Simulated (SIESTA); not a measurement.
# TaRu in SIESTA: the effect of strain zz

Crystal: TaRu.

```
CELL_PARAMETERS angstrom
3.05300 0.00000 0.00000
0.00000 3.05300 0.00000
0.00000 0.00000 3.25344
ATOMIC_POSITIONS crystal
Ta 0.50000 0.50000 0.50000
Ru 0.00000 0.00000 0.00000
```

The cell isn't the ideal one: cell strained along z.

Alike in all runs:

* Program: SIESTA 5.4.2
* Task: band structure
* Functional: PBEsol
* Potentials or basis: PseudoDojo 0.4 standard (PBEsol files)
* Basis: DZP (energy shift 0.003 Ry; two zetas on semicore shells)
* Grid cutoff: 800 Ry
* Energy shift: 0.003 Ry
* k mesh: 9 × 9 × 8
* Occupations: fermi-dirac, width 0.05 eV
* Spin: no spin polarisation

Q: One run gave: pressure -12.4 GPa. Which strain zz did it use?
A. -0.02
B. -0.04
C. 0
D. 0.02
E. 0.04

A: E.

```csv
strain zz,pressure (GPa)
-0.04,8.3
-0.02,2.4
0,-3.1
0.02,-8.1
0.04,-12.4
```

Caveats: short orbitals over semicore shells can move pressures by several GPa; the basis of atomic orbitals isn't converged, which shifts pressures, moduli and gaps.

Run times: 5 timed runs behind this (PBEsol band structure; inputs of 2 atoms) took 2.2 to 2.8 min of wall time each (median 2.6 min), on one thread of Intel Xeon Platinum 8375C (Ice Lake). Launch command of the longest: `siesta < TaRu.fdf > TaRu.out 2>&1`. The hosts were shared with other jobs.
